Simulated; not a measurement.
# Cu3Sn under changes of volume

One of the cells (14.652 Å³/atom); the others are scaled copies at fixed shape and fractional positions:

```
CELL_PARAMETERS angstrom
0.00000 3.08303 3.08303
3.08303 0.00000 3.08303
3.08303 3.08303 0.00000
ATOMIC_POSITIONS crystal
Sn 0.00000 0.00000 0.00000
Cu 0.25000 0.25000 0.25000
Cu 0.75000 0.75000 0.75000
Cu 0.50000 0.50000 0.50000
```

The cell comes from a database or a generator and needn't be the stable form of this composition.

- Program: an electronic-structure code
- Functional: LDA
- Potentials or basis: built-in PAW
- Cutoff: 420 eV (not typed: the program's choice for these potentials)
- k mesh: 8 × 8 × 8
- Occupations: fermi-dirac, width 0.05 eV
- Spin: no spin polarisation

| volume (Å³/atom) | energy over the lowest point (meV/atom) | pressure (GPa) |
| --- | --- | --- |
| 13.773 | 0.00 | -3.7 |
| 14.066 | 9.10 | -6.2 |
| 14.359 | 22.43 | -8.4 |
| 14.652 | 39.43 | -10.2 |
| 14.945 | 59.60 | -11.9 |
| 15.238 | 82.55 | -13.2 |
| 15.531 | ? | ? |

Question: What does the run at 15.531 Å³/atom give?

Answer: Energy over the lowest point 107.87 meV/atom; pressure -14.4 GPa.

Worked out: A Birch-Murnaghan fit of order 3 (a polynomial in V^(-2/3)) to the other rows has its minimum at 13.40 Å³/atom, just outside them, with B0 = V·E''(V) = 145 GPa and B' = 5.3. It gives 107.88 meV/atom at 15.531 Å³/atom, against the run's 107.87, and -dE/dV = -14.4 GPa, against -14.4.

Energies are extrapolated to zero smearing.

Caveats: the PAW data sets come from PBE, with cores solved anew for the run's functional, which leaves a small shift of forces and pressure.

Run times: 7 timed runs behind this (LDA single point; inputs of 4 atoms) took 1.6 to 2.6 s of wall time each (median 1.7 s), on 2 threads of Arm Neoverse V2. Launch command: `dft run input.yaml --threads 2 --pin off --max-ram 5632MiB --backend cpu --events-out ev --progress --plain --runs-dir out`. The hosts were shared, so the times are rough. The program was a development build.
